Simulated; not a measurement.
Write the native input for the program that does the following.

* Task: relaxation of cell and atoms
* Functional: PBE
* Potentials or basis: built-in PAW
* Cutoff: 420 eV (not typed: the program's choice for these potentials)
* k mesh: 9 × 9 × 9
* Occupations: fermi-dirac, width 0.05 eV
* Spin: no spin polarisation
* Target pressure: 10 GPa
* Target pressure (GPa): 10

Crystal: Na.

```
Na
1.0
    -2.14100    2.14100    2.14100
     2.14100   -2.14100    2.14100
     2.14100    2.14100   -2.14100
Na
1
Direct
  0.00000 0.00000 0.00000
```

One way to write it, as run:

input.yaml

```yaml
crystal:
  lattice:
    - [-2.141, 2.141, 2.141]
    - [2.141, -2.141, 2.141]
    - [2.141, 2.141, -2.141]
  atoms:
    - { symbol: Na, position: [0.0, 0.0, 0.0] }
hamiltonian:
  xc: pbe
  pseudopotentials: { kind: paw }
kpoints:
  mp_grid: { grid: [9, 9, 9] }
scf:
  occupations: { method: fermi_dirac, width: 0.05 }
output:
  forces: true
  stress: true
  eigenvalues: true
relax:
  f_tol: 0.01
  max_steps: 40
  cell: { stress_tol: 0.05, p_target: 10.0 }
```

Potentials or basis: built-in PAW.

Launch:

```sh
$ dft run input.yaml --threads 2 --pin off --max-ram 5632MiB --backend cpu --events-out ev --progress --plain --runs-dir out
```

Results of the run:

```yaml
Relaxed_volume: 22.32 Å³/atom
Relaxed_cell: a = 3.072 Å, b = 3.072 Å, c = 3.072 Å, α = 109.47°, β = 109.47°, γ = 109.47°
Space_group_after_relaxing_to_0.05_Å: Im-3m (No. 229)
Energy_change_on_relaxing_the_enthalpy_is_what_falls: +300.7 meV/atom
Ionic_steps: 7
Pressure_after_relaxing: 10.0 GPa
Band_gap_on_the_k_mesh: none (metal or under the smearing width)
```

Caveat: the volume moved by over 15 %; the plane-wave basis is chosen anew once the cell has moved, so the energies of steps on either side of that aren't comparable.

It took 5.3 s on 2 threads of Arm Neoverse N1, on a shared host, peak memory 0.27 GiB.
